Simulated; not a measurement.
**CuCl across functionals**

```
Cu Cl
1.0
     0.00000    2.71010    2.71010
     2.71010    0.00000    2.71010
     2.71010    2.71010    0.00000
Cu Cl
1 1
Direct
  0.00000 0.00000 0.00000
  0.75000 0.75000 0.75000
```

Atoms are numbered in the order listed.

The cell is COD entry 9013925, as deposited and not checked against the literature; nothing was relaxed.

One fixed cell is solved with several functionals by LAPW (all electrons), scalar-relativistically. A positive pressure means that the functional wants a larger cell.

Settings: a Γ-centred 13×13×13 k mesh, Fermi–Dirac smearing of 0.05 eV, basis error target 0.25 meV/atom, no spin polarisation.

Gaps under 0.4 eV may close at points that the mesh misses.

```csv
setting,P (GPa),gap over the k mesh and a high-symmetry path (eV),"lowest level at Γ above −25 eV, from the valence-band top or, without a gap, the Fermi level (eV)"
PBE,?,0.53,-17.01
LDA,-6.57,0.39,-16.80
PBEsol,-3.77,0.42,-16.94
r²SCAN,?,0.89,-17.81
```

Task: Give the missing entry: row "r²SCAN", column "P (GPa)".

Result: -1.90.

Task: What belongs in the row "PBE", column "P (GPa)"?

Result: 0.14.

Timing: 4 timed runs behind this (inputs of 2 atoms) took 20 to 48 s of wall time each, on one thread of Intel Xeon 6975P-C (Granite Rapids), where recorded. Some hosts were shared with other jobs. The program was a development build.
